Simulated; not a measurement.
HgSe:

```
CELL_PARAMETERS angstrom
0.00000 2.90461 2.90461
2.90461 0.00000 2.90461
2.90461 2.90461 0.00000
ATOMIC_POSITIONS crystal
Hg 0.00000 0.00000 0.00000
Se 0.50000 0.50000 0.50000
```

Measurements of this composition are mostly on another form, of space group No. 216.

```yaml
Program: an electronic-structure code
Task: relaxation of cell and atoms
Functional: B3LYP
Potentials_or_basis: built-in PAW
Cutoff: "420 eV (not typed: the program's choice for these potentials)"
k_mesh: 4 × 4 × 4
Occupations: fermi-dirac, width 0.05 eV
Spin: no spin polarisation
```

At the start: volume 24.51 Å³/atom.

How do energy, volume and symmetry change on relaxing?

It ends after 5 steps and the volume is 25.50 Å³/atom (+4.1 %); space group Fm-3m (No. 225, to 0.05 Å).

Step by step:
```csv
step,energy change (eV),largest force (eV/Å),volume (Å³)
1,0.0000,0.0000,49.01
2,-0.0085,0.0000,52.21
3,-0.0134,0.0000,51.11
4,-0.0134,0.0000,51.01
5,-0.0143,0.0000,51.01
```

Final structure:
```cif
data_structure
_symmetry_space_group_name_H-M 'P 1'
_symmetry_Int_Tables_number 1
_cell_length_a 4.1627
_cell_length_b 4.1627
_cell_length_c 4.1627
_cell_angle_alpha 60.000
_cell_angle_beta 60.000
_cell_angle_gamma 60.000
_cell_volume 51.01
loop_
_atom_site_label
_atom_site_type_symbol
_atom_site_fract_x
_atom_site_fract_y
_atom_site_fract_z
_atom_site_occupancy
Hg1 Hg 0.00000 0.00000 0.00000 1
Se1 Se 0.50000 0.50000 0.50000 1
```

Caveat: the k mesh is coarse (spacing up to 0.47 Å⁻¹), so the values aren't converged, least of all with exact exchange; the plane-wave basis is chosen anew once the cell has moved, so the energies of steps on either side of that aren't comparable; the PAW data sets come from PBE, with cores solved anew for the run's functional, which leaves a small shift of forces and pressure.

The B3LYP cell relaxation behind this (2 atoms in its input) took 26 s on one NVIDIA H100 GPU, with 2 threads of AMD EPYC 7R13 (Zen 3). The host was shared, and the program was a development build.
